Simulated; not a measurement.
BaSi₂, DFT, LDA, all-electron LAPW, scalar-relativistic, run on 1 thread of Intel(R) Xeon(R) 6975P-C (Granite Rapids) on a shared host.

The geometry is COD entry 1527353, unchecked; take it as a test cell. The listed cell was then made from it by scaling, straining or moving an atom.

Command: `dft run input.yaml --threads 1 --pin off --max-ram 4096MiB --backend cpu --events-out ev --progress --plain --runs-dir out`

```yaml
crystal:
  lattice:
    - [4.0469979176, -0.0404699792, -0.0404699792]
    - [-2.0585469889, 3.5250379953, -0.0148130405]
    - [-0.0533, -0.0533, 5.33]
  atoms:
    - { symbol: Ba, position: [0.0, 0.0, 0.0] }
    - { symbol: Si, position: [0.3333333333, 0.6666666667, 0.432] }
    - { symbol: Si, position: [0.6666666667, 0.3333333333, 0.568] }
kpoints:
  mp_grid: { grid: [12, 12, 8] }
  band_path:
    path:
      - [0.0, 0.0, 0.0]
      - [0.0, 0.0, 0.5]
      - [-0.5, 0.5, 0.0]
      - [0.0, 0.0, 0.0]
      - [0.0, -0.5, 0.0]
      - [-0.5, 0.0, 0.5]
      - [0.0, 0.0, 0.0]
      - [-0.5, 0.0, 0.0]
      - [0.0, -0.5, 0.5]
    npoints: 5
scf:
  occupations: { method: fermi_dirac, width: 0.08 }
hamiltonian:
  xc: lda
  pseudopotentials: { kind: all_electron, lapw: { basis_error: 0.001 } }
output:
  forces: true
  stress: true
  eigenvalues: true
```

(1) How large is the problem that the program sets up?

(2) Estimate the wall time and the peak memory.

Results:

(1) 580 irreducible k-points, 473 plane waves at Γ, 32 bands.

(2) 95 s of wall time for 9 SCF iterations, with a peak of 1.8 GiB. Times on shared machines scatter by tens of per cent.
